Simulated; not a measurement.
# CoO$_{2}$: one input, then a changed one

The cell comes from COD entry 1522027, which wasn't checked; take it as a given geometry.

First run: DFT, PBE, PAW with the program's default frozen-core files, scalar-relativistic.

Command: `dft run input.yaml --threads 1 --pin off --max-ram 6144MiB --backend cpu --events-out ev --progress --plain --runs-dir out` The run took 54 s on 1 thread of Arm Neoverse V2, on a shared host.

```yaml
crystal:
  lattice:
    - [2.8207980692, 0.0, 0.0]
    - [-1.4103990346, 2.4428827869, 0.0]
    - [0.0, 0.0, 4.2403]
  atoms:
    - { symbol: Co, position: [0.0, 0.0, 0.0], spin: 2.0 }
    - { symbol: O, position: [0.3333333333, 0.6666666667, 0.2] }
    - { symbol: O, position: [0.6666666667, 0.3333333333, 0.8] }
magnetization:
  spin_polarized: true
kpoints:
  mp_grid: { grid: [17, 17, 10] }
  band_path:
    path:
      - [0.0, 0.0, 0.0]
      - [0.5, 0.0, 0.0]
      - [0.3333333333, 0.3333333333, 0.0]
      - [0.0, 0.0, 0.0]
      - [0.0, 0.0, 0.5]
      - [0.5, 0.0, 0.5]
      - [0.3333333333, 0.3333333333, 0.5]
      - [0.0, 0.0, 0.5]
      - [0.5, 0.0, 0.5]
    npoints: 14
scf:
  occupations: { method: fermi_dirac, width: 0.05 }
hamiltonian:
  xc: pbe
  pseudopotentials: { kind: paw }
output:
  forces: true
  stress: true
  eigenvalues: true
  efg: { contact_densities: true }
  populations: true
  bader: true
  dos: { projected: true, de: 0.2, e_range: [-14, 8] }
  write_density: true
  write_potential: true
  elf: true
  volumetric_format: npy
```

Result: converged; pressure 13.49 GPa; largest force 1.400 eV/Å; moment 0.68 μB; 13 SCF iterations.

Semilocal functionals without U often leave such compounds metallic or with too small a gap, and the real magnetic order may differ.

The input is then changed:

```diff
@@ -8,4 +8,5 @@
     - { symbol: O, position: [0.3333333333, 0.6666666667, 0.2] }
     - { symbol: O, position: [0.6666666667, 0.3333333333, 0.8] }
+  symmetry: { detect: false }
 magnetization:
   spin_polarized: true
@@ -28,5 +29,5 @@
 hamiltonian:
   xc: pbe
-  pseudopotentials: { kind: paw }
+  pseudopotentials: { kind: nc }
 output:
   forces: true
@@ -35,9 +36,3 @@
   efg: { contact_densities: true }
   populations: true
-  bader: true
-  dos: { projected: true, de: 0.2, e_range: [-14, 8] }
-  write_density: true
-  write_potential: true
-  elf: true
-  volumetric_format: npy
```

Q: Predict the outcome of the changed run.

A: It was refused before any iteration. The program says:
```
Error: output.efg without hamiltonian.pseudopotentials.kind: paw|paw_fr|all_electron or hamiltonian.pseudopotentials.kind: all_electron — the all-electron EFG reconstruction needs the PAW one-centre densities; drop the efg request, or set kind: paw (paw_fr under spin-orbit coupling) (under a functional that reads the kinetic-energy density, kind: paw is refused in some combinations and carries risks of its own in the rest: see hamiltonian.xc for the refusals and hamiltonian.pseudopotentials.kind for the risks, both in the input reference; kind: paw is refused beside gw.static_remainder)
```
